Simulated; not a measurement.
Crystal: C.

```
C
1.0
     2.12732   -1.22828    0.00000
     2.12732    1.22828    0.00000
    -1.37907    0.00000    3.50283
C
2
Direct
  0.16664 0.16664 0.99991
  0.83336 0.83336 0.00009
```

This is a stacking variant of graphite.

| Quantity | Value |
| --- | --- |
| Program | unnamed code |
| Task | relaxation of cell and atoms |
| Functional | PBE |
| Potentials or basis | built-in PAW |
| Cutoff | 420 eV (not typed: the program's choice for these potentials) |
| k mesh | 13 × 13 × 8 |
| Occupations | fermi-dirac, width 0.05 eV |
| Spin | no spin polarisation |

At the start: volume 9.15 Å³/atom.

Question: How do energy, volume and symmetry change on relaxing?

Answer: It ends after 22 steps and the volume is 11.27 Å³/atom (+23.1 %); space group R-3m (No. 166, to 0.05 Å).

Step by step:
```tsv
step	energy change (eV)	largest force (eV/Å)	volume (Å³)
1	0.0000	0.0044	18.31
2	-0.0055	0.0016	19.07
3	-0.0052	0.0007	19.59
4	-0.0051	0.0002	19.62
5	-0.0132	0.0010	19.62
6	-0.0136	0.0003	20.10
7	-0.0123	0.0002	20.60
8	-0.0174	0.0004	20.60
9	-0.0167	0.0001	21.06
10	-0.0158	0.0001	21.30
11	-0.0188	0.0003	21.30
12	-0.0180	0.0000	21.66
13	-0.0176	0.0000	21.77
14	-0.0194	0.0001	21.77
15	-0.0189	0.0000	22.00
16	-0.0185	0.0000	22.12
17	-0.0197	0.0000	22.12
18	-0.0191	0.0000	22.34
19	-0.0190	0.0000	22.37
20	-0.0198	0.0000	22.37
21	-0.0193	0.0000	22.53
22	-0.0199	0.0000	22.53
```

Final structure:
```cif
data_structure
_symmetry_space_group_name_H-M 'P 1'
_symmetry_Int_Tables_number 1
_cell_length_a 2.4664
_cell_length_b 2.4664
_cell_length_c 4.5054
_cell_angle_alpha 105.798
_cell_angle_beta 105.798
_cell_angle_gamma 60.000
_cell_volume 22.53
loop_
_atom_site_label
_atom_site_type_symbol
_atom_site_fract_x
_atom_site_fract_y
_atom_site_fract_z
_atom_site_occupancy
C1 C 0.16667 0.16667 0.00000 1
C2 C 0.83333 0.83333 0.00000 1
```

Caveat: the volume moved by over 15 %; the plane-wave basis is chosen anew once the cell has moved, so the energies of steps on either side of that aren't comparable; the pressure holds a Pulay correction of +0.4 GPa for the finite cutoff; this functional lacks dispersion, which binds the layers, so the pressure and a relaxed spacing across them are unreliable, and here the layers came unbound.

The PBE cell relaxation behind this (2 atoms in its input) needed 33 s (wall time) on 2 threads of Intel Xeon Platinum 8488C (Sapphire Rapids), with a peak memory of 0.44 GiB. The command was `dft run input.yaml --threads 2 --pin off --max-ram 5632MiB --backend cpu --events-out ev --progress --plain --runs-dir out`. The host was shared, so the time is rough. The program was a development build.
